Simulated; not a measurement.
Run this with the program, Python API and show what comes out.

`mg3cu.yaml`
```yaml
crystal:
  lattice:
    - [3.056372, 0.0, 0.0]
    - [0.0, 4.758413, 0.0]
    - [0.0, 0.0, 5.186648]
  atoms:
    - { symbol: Mg, position: [0.0, 0.0, 0.668319] }
    - { symbol: Mg, position: [0.0, 0.5, 0.322819] }
    - { symbol: Mg, position: [0.5, 0.5, 0.843719] }
    - { symbol: Cu, position: [0.5, 0.0, 0.165142] }
kpoints:
  mp_grid: { kspacing: 0.3 }
hamiltonian:
  xc: pbesol
  pseudopotentials: { kind: nc, accuracy: standard }
scf:
  occupations: { method: fermi_dirac, width: 0.1 }
basis:
  ecutwfc: "600 eV"
output:
  forces: true
  stress: true
relax:
  f_tol: 0.02
  cell: {}
```

`convert.py`:
```python
'''Turn an input file for Mg3Cu into a chain of calls.'''

import dft as az

base = az.Calculation.from_yaml('mg3cu.yaml')
print(base.to_python())
```

```console
$ python convert.py
(
    az.Lattice.of(((3.056372, 0.0, 0.0), (0.0, 4.758413, 0.0), (0.0, 0.0, 5.186648)))
    .atom("Mg", (0.0, 0.0, 0.668319))
    .atom("Mg", (0.0, 0.5, 0.322819))
    .atom("Mg", (0.5, 0.5, 0.843719))
    .atom("Cu", (0.5, 0.0, 0.165142))
    .calculation()
    .basis(cutoff=600.0)
    .kpoints(spacing=0.3)
    .functional("pbesol")
    .pseudopotentials(kind="nc", accuracy="standard")
    .occupations(method="fermi_dirac", width=0.1)
    .relax(force_tolerance=0.02, cell=True)
    .forces()
    .stress()
)
```

The input is only written out: it wasn't run, and its settings aren't tested. The structure comes from a database and needn't be a stable phase.

Cost: the run behind this (4 atoms in its input) took 0.4 s of wall time on one thread of Arm Neoverse V1. The host was shared, and the program was a development build.
